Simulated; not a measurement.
## Stress against strain in AgCl

```yaml
crystal:
  lattice:
    - [1.87091, -5.55660, 0.00000]
    - [1.87091, 5.55660, 0.00000]
    - [0.00000, 0.00000, 3.92404]
  atoms:
    - { symbol: Ag, position: [0.39656, 0.60344, 0.75000] }
    - { symbol: Ag, position: [0.60344, 0.39656, 0.25000] }
    - { symbol: Cl, position: [0.86545, 0.13455, 0.25000] }
    - { symbol: Cl, position: [0.13455, 0.86545, 0.75000] }
```

Atoms are numbered in the order listed.

Conventional cell: a = 3.742 Å, b = 11.113 Å, c = 3.924 Å, α = 90.00°, β = 90.00°, γ = 90.00°. Ag (atom 1) has 5 Cl at 2.73 to 2.91 Å and 2 Ag at 3.02 Å as nearest neighbours. Cl (atom 3) is surrounded by 5 Ag at 2.73 to 2.91 Å.

The cell is the one relaxed in the Materials Project (mp-570858), not relaxed further here; entries there can be hypothetical.

Computed with DFT, PBEsol, all-electron LAPW, scalar-relativistic.

Sampling and basis: a Γ-centred 9×9×8 k mesh, Fermi–Dirac smearing of 0.03 eV, basis error target 1 meV/atom, no spin polarisation.

The strain is applied along the Cartesian axes of the cell as listed (γ is the engineering shear, twice εxy = εyz = εzx). Fractional coordinates are held (clamped ions).

σ is the change of stress from the unstrained cell, whose pressure is -2.88 GPa (positive in compression); in σ tension is positive, so slopes are stress–strain coefficients at that pressure.

Only quantities that a quadratic follows smoothly over the whole series are listed; rougher ones are left out.

```tsv
γ	σxy (GPa)	σyz (GPa)
-0.0300	-0.04	-0.54
-0.0200	-0.02	-0.35
0.0000	0.00	0.00
0.0100	0.00	0.17
0.0200	0.00	0.33
0.0300	0.00	0.49
```

Task: Fit the series and read off the stiffness at zero strain.

Result: Least-squares fits y = p0 + p1 x + p2 x² to the rows give σxy (GPa): p1 = 0.607, p2 = -20; σyz (GPa): p1 = 17.1, p2 = -29.

Task: One run, at γ = -0.0100, is withheld. Predict its row.

Result: The fits give -0.01, -0.17; the run gave -0.01, -0.17.

Cost: 7 timed runs behind this (inputs of 4 atoms) took 90 s to 3.4 min of wall time each (median 1.8 min), on one thread of various Arm Neoverse and Intel Xeon processors. Launch command: `dft run input.yaml --threads 1 --pin off --max-ram 6144MiB --backend cpu --events-out ev --progress --plain --runs-dir out`. The hosts were shared, and the program was a development build.
